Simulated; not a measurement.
# KCrO2: magnetic order and moments

One table from this session's results is given with a row withheld; the runs are named, their logs left out.

Computed with an electronic-structure code (DFT PBE, scalar-relativistic, plane waves, PAW, unless a step's input says otherwise).

1 further run of the same task is left out (set aside as unsound or not needed).

## The structure to begin with

It takes space group R-3m (No. 166, trigonal). The conventional cell has a = 3.044 Å, b = 3.044 Å, c = 17.892 Å, α = 90.00°, β = 90.00°, γ = 120.00°. Around K (site symmetry -3m) lie 6 O at 2.63 Å. Around Cr (site symmetry -3m) lie 6 O at 2.04 Å. Around O (site symmetry 3m) lie 3 Cr at 2.04 Å and 3 K at 2.63 Å.

As a file:

```cif
data_structure
_symmetry_space_group_name_H-M 'R-3m:H'
_symmetry_Int_Tables_number 166
_cell_length_a 3.0442
_cell_length_b 3.0442
_cell_length_c 17.8922
_cell_angle_alpha 90.000
_cell_angle_beta 90.000
_cell_angle_gamma 120.000
_cell_volume 143.60
loop_
_atom_site_label
_atom_site_type_symbol
_atom_site_symmetry_multiplicity
_atom_site_Wyckoff_symbol
_atom_site_fract_x
_atom_site_fract_y
_atom_site_fract_z
_atom_site_occupancy
K1 K 3 a 0.00000 0.00000 0.00000 1
Cr1 Cr 3 b 0.66667 0.33333 0.83333 1
O1 O 6 c 0.33333 0.66667 0.89077 1
```

The structure comes from the Crystallography Open Database; it is used as listed.

## The base run, which the others are set against

Input file input.yaml:

```yaml
crystal:
  lattice:
    - [1.5221223436, 0.8787977448, 5.96407]
    - [-1.5221223436, 0.8787977448, 5.96407]
    - [0.0, -1.7575954897, 5.96407]
  atoms:
    - { symbol: K, position: [0.0, 0.0, 0.0] }
    - { symbol: Cr, position: [0.5, 0.5, 0.5], spin: 2.69 }
    - { symbol: O, position: [0.2241, 0.2241, 0.2241] }
    - { symbol: O, position: [0.7759, 0.7759, 0.7759] }
basis:
  ecutwfc: 420
kpoints:
  mp_grid: { grid: [12, 12, 12] }
hamiltonian:
  xc: pbe
scf:
  occupations: { method: gaussian, width: 0.02 }
output:
  forces: true
  stress: true
  eigenvalues: true
  populations: true
magnetization:
  spin_polarized: true
```

It was run beforehand and gave: -1513.1157 eV/atom at zero smearing, pressure 3.71 GPa, largest force 0.148 eV/Å, gap on the mesh 1.20 eV, site moments Cr +2.44 μB, in 12 SCF cycles and 36 s.

The first run:

Input file input.yaml:

```yaml
crystal:
  lattice:
    - [1.5221223436, 0.8787977448, 5.96407]
    - [-1.5221223436, 0.8787977448, 5.96407]
    - [0.0, -1.7575954897, 5.96407]
  atoms:
    - { symbol: K, position: [0.0, 0.0, 0.0] }
    - { symbol: Cr, position: [0.5, 0.5, 0.5] }
    - { symbol: O, position: [0.2241, 0.2241, 0.2241] }
    - { symbol: O, position: [0.7759, 0.7759, 0.7759] }
basis:
  ecutwfc: 420
kpoints:
  mp_grid: { grid: [12, 12, 12] }
hamiltonian:
  xc: pbe
scf:
  occupations: { method: gaussian, width: 0.02 }
output:
  forces: true
  stress: true
  eigenvalues: true
```

On the command line:

```
dft run input.yaml --threads 1 --pin off --max-ram 2560MiB --backend cpu --events-out ev --progress --plain --runs-dir out
```

Steps of the session up to this table: Start: no spin polarisation; Magnetic start: ferromagnetic; Magnetic start: large parallel starting moments; Magnetic start: antiferromagnetic, doubled cell, propagation vector (0, 0, 1/2); Start: antiferromagnetic, doubled cell, propagation vector (0, 1/2, 1/2); Magnetic start: antiferromagnetic, doubled cell, propagation vector (1/2, 1/2, 1/2); Start: small parallel starting moments.

One table of the session follows, with a row left open; its other results are not shown here.

It belongs to the step «The magnetic starts in order of energy». 

```
                                                              start  energy above the lowest (meV/atom)  gap on the mesh (eV)
    antiferromagnetic, doubled cell, propagation vector (0, 0, 1/2)                                0.00                  1.70
  antiferromagnetic, doubled cell, propagation vector (0, 1/2, 1/2)                                0.00                  1.60
antiferromagnetic, doubled cell, propagation vector (1/2, 1/2, 1/2)                                   ?                     ?
                                                      ferromagnetic                                8.49                  1.20
                                    large parallel starting moments                                8.49                  1.20
                                    small parallel starting moments                                8.49                  1.20
                                                            no spin                                 343                 metal
```

**Question.** Estimate the row for antiferromagnetic, doubled cell, propagation vector (1/2, 1/2, 1/2).

**Answer.** energy above the lowest (meV/atom): 8.36; gap on the mesh (eV): 1.43. In the column «energy above the lowest (meV/atom)» it lies between antiferromagnetic, doubled cell, propagation vector (0, 1/2, 1/2) (0.00) and ferromagnetic (8.49).

Run times: 8 of the runs behind this (PBE single point; inputs of 4 to 8 atoms) took 12 s to 2.5 min of wall time each (median 37 s), on one thread of Arm Neoverse V1. The hosts were shared, so the times are rough. The program was a development build.
